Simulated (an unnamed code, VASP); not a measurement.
CuO (Tenorite) in VASP and in the unnamed code

```
CELL_PARAMETERS angstrom
2.39064 -1.74700 0.00000
2.39064 1.74700 0.00000
-0.87743 0.00000 5.15867
ATOMIC_POSITIONS crystal
Cu 0.49680 0.00320 0.50000
Cu 0.00320 0.49680 0.00000
O 0.40560 0.57140 0.75370
O 0.57140 0.40560 0.25370
```

Change from the starting cell: volume scaled by 1.06.

Alike in both runs: task single point; functional PBE; k mesh 10 × 10 × 5; occupations fermi-dirac, width 0.05 eV; no spin polarisation.

```csv
,VASP,unnamed code
version,VASP 6.6.1,unnamed code
potentials or method,"VASP PAW PBE potentials, release 64 (Cu, O)",unnamed-code PAW
plane-wave cutoff (eV),520,420
valence electrons in the cell,34,50
```

```csv
,VASP,unnamed code,unnamed code less VASP
gap on the k mesh at the Fermi level (eV),none,none,-
pressure (GPa),-3.3,-3.9,-0.53
largest component of the traceless stress (GPa),2.71,3.03,+0.321
rms of the force components (eV/Å),0.383,0.378,-0.0052
```

Atom by atom the forces differ by 0.021 eV/Å (rms over components). A gap of «none» marks a metal or a gap that the smearing closes. The two sets of potentials don't hold the same shells in valence.

Caveats: the run has no spin polarisation; semilocal functionals often make such compounds metallic where correlation or magnetic order opens a gap, which also shifts bond lengths; the pressure holds a Pulay correction of +0.7 GPa for the finite cutoff (unnamed code).

Cost of the runs:

|  | VASP | unnamed code |
| --- | --- | --- |
| wall time | not given | 14 s |
| run on | 1 core | 1 thread |
| processor | Intel Xeon Platinum 8488C (Sapphire Rapids) | Intel Xeon at 2.3 GHz |
| launch command | `mpirun -np 1 vasp_std > vasp.out` | `dft run input.yaml --threads 1 --pin off --max-ram 3584MiB --backend cpu --events-out ev --progress --plain --runs-dir out` |

Each time is that of a single run on a host shared with other jobs, which can slow it. A time includes anything else that the run computed. The unnamed code was a development build.
